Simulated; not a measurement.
Method: DFT PBE, scalar-relativistic, plane waves, PAW. All cells share a 420 eV cutoff and Γ-centred k meshes spaced at most about 0.3 Å⁻¹ (about 0.25 or finer for metals, 2π included). No spin polarisation.

These are static total energies at zero pressure.

Task: Order these relaxed structures of Zr2AlN by energy, lowest first, with the energy over the lowest of them.
A.

```xyz
8
Lattice="3.2519 0.0000 0.0000 -1.6259 2.8162 0.0000 0.0000 0.0000 14.4212" Properties=species:S:1:pos:R:3 pbc="T T T"
Zr    1.6259    0.9387    8.4853
Zr    0.0000    1.8775    1.2747
Zr    0.0000    1.8775    5.9359
Zr    1.6259    0.9387   13.1464
Al    1.6259    0.9387    3.6053
Al    0.0000    1.8775   10.8159
N     0.0000    0.0000    7.2106
N     0.0000    0.0000    0.0000
```

B.

```xyz
4
Lattice="-1.5248 1.5248 6.8885 1.5248 -1.5248 6.8885 1.5248 1.5248 -6.8885" Properties=species:S:1:pos:R:3 pbc="T T T"
Zr    0.0000    0.0000    2.1920
Zr    0.0000    0.0000   11.5850
Al    0.0000    0.0000    6.8885
N     0.0000    0.0000    0.0000
```

Result: A (0 meV/atom), B (600 meV/atom). Forms: A MAX phase (211) type, P6_3/mmc; B I4/mmm. Counting Al or Zr atoms around N (for each partner element, those within 1.25 times its shortest distance or 1.15 times the sum of covalent radii, where it is the nearest in units of that sum or under 1.3; a plus sign parts groups by distance over the sum of covalent radii): A has N 6; B has N 2+4. Origin: A, reached from a Materials Project cell; B, invented, then shaken at random and relaxed again.

Cells relaxed within their symmetry can be saddle points. Some types were kept out of the candidates beforehand, so the set may lack a known form.
